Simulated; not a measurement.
**LiZn: do energies and stresses tell the same story?**

These are results of an electronic-structure code, DFT r2SCAN, scalar-relativistic, plane waves, PAW, not measurements.

Settings: cutoff 500 eV, Γ-centred mesh 12×12×12 on the computed 4-atom cell, Gaussian smearing of 0.10 eV; no spin polarisation.

Relaxed cell: Fd-3m, a = 6.095 Å, b = 6.095 Å, c = 6.095 Å, α = 90.00°, β = 90.00°, γ = 90.00°, 4 atoms in the primitive cell. Whether it is the stable form of this composition wasn't checked.

Energies at zero smearing and pressures from the stress tensor, at volumes with shape and atoms relaxed:
| V (Å³/atom) | E − E(first) (meV/atom) | P (GPa) |
| --- | --- | --- |
| 12.453 | 0.00 | 7.94 |
| 12.877 | -17.65 | 5.44 |
| 13.302 | -29.20 | 3.32 |
| 13.726 | -35.56 | 1.52 |
| 14.151 | -37.49 | -0.01 |
| 14.575 | -35.68 | -1.31 |
| 15.000 | -30.68 | -2.42 |
| 15.566 | -19.90 | -3.64 |

**Question.** Check P = −dE/dV between neighbouring volumes, and get the bulk modulus from the pressures alone.

**Answer.** With 1 eV/Å³ = 160.2 GPa:
| middle V (Å³/atom) | −ΔE/ΔV (GPa) | mean P (GPa) |
| --- | --- | --- |
| 12.665 | 6.663 | 6.694 |
| 13.090 | 4.357 | 4.383 |
| 13.514 | 2.398 | 2.421 |
| 13.939 | 0.732 | 0.753 |
| 14.363 | -0.685 | -0.663 |
| 14.788 | -1.885 | -1.866 |
| 15.283 | -3.051 | -3.027 |

The two differ by 0.03 GPa at most. The mean of two end pressures misses the average over a step by about ΔV² P″/12, up to 0.03 GPa here; with that taken off 0.00 GPa remains. Around V = 14.151 Å³/atom, the two neighbours give B = −V ΔP/ΔV = 14.151 × 2.83 / 0.849 = 47.2 GPa, against B0 = 47.1 GPa from the Birch–Murnaghan fit of the energies.

Wall time of the runs with 4 atoms in the input, where recorded: r2SCAN single point (8 runs), 12 to 76 s each on one thread of Arm Neoverse V1; r2SCAN cell relaxation, 63 s on one thread of Arm Neoverse V2. Launch command: `dft run input.yaml --threads 1 --pin off --max-ram 2560MiB --backend cpu --events-out ev --progress --plain --runs-dir out`. This isn't a like-for-like benchmark. The hosts were shared, so the times are rough. The program was a development build.
